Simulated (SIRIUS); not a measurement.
CaHCl:

```xyz
6
Lattice="3.8510 0.0000 0.0000 0.0000 3.8510 0.0000 0.0000 0.0000 6.8610" Properties=species:S:1:pos:R:3 pbc="T T T"
Ca    1.9255    0.0000    5.8593
Ca    0.0000    1.9255    1.0017
Cl    1.9255    0.0000    2.0926
Cl    0.0000    1.9255    4.7684
H     1.9255    1.9255    0.0000
H     0.0000    0.0000    0.0000
```

Base run:

- Program: SIRIUS 7.12.0
- Functional: LDA
- Potentials or basis: all-electron FP-LAPW
- Cutoff: 168 eV
- Basis: apw+lo standard
- k mesh: 7 × 7 × 4
- Occupations: fermi-dirac, width 0.05 eV
- Spin: no spin polarisation

Its results: band gap on the k mesh 4.07 eV, direct; largest force 1.062 eV/Å.

Task: The run is repeated on the same cell with these changes: functional from LDA to PBEsol. What comes out?

Result: Band gap on the k mesh 4.19 eV, direct; largest force 1.107 eV/Å.

Caveats: forces of over 1 eV/Å show positions far from the minimum, so gaps and moduli don't describe the material at rest.

Wall-clock times with 6 atoms in the input: LDA band structure, 6.1 min; PBEsol band structure, 6.6 min. They ran on one thread of Arm Neoverse V1. The times give a sense of scale, and aren't a controlled comparison. The hosts were shared with other jobs.
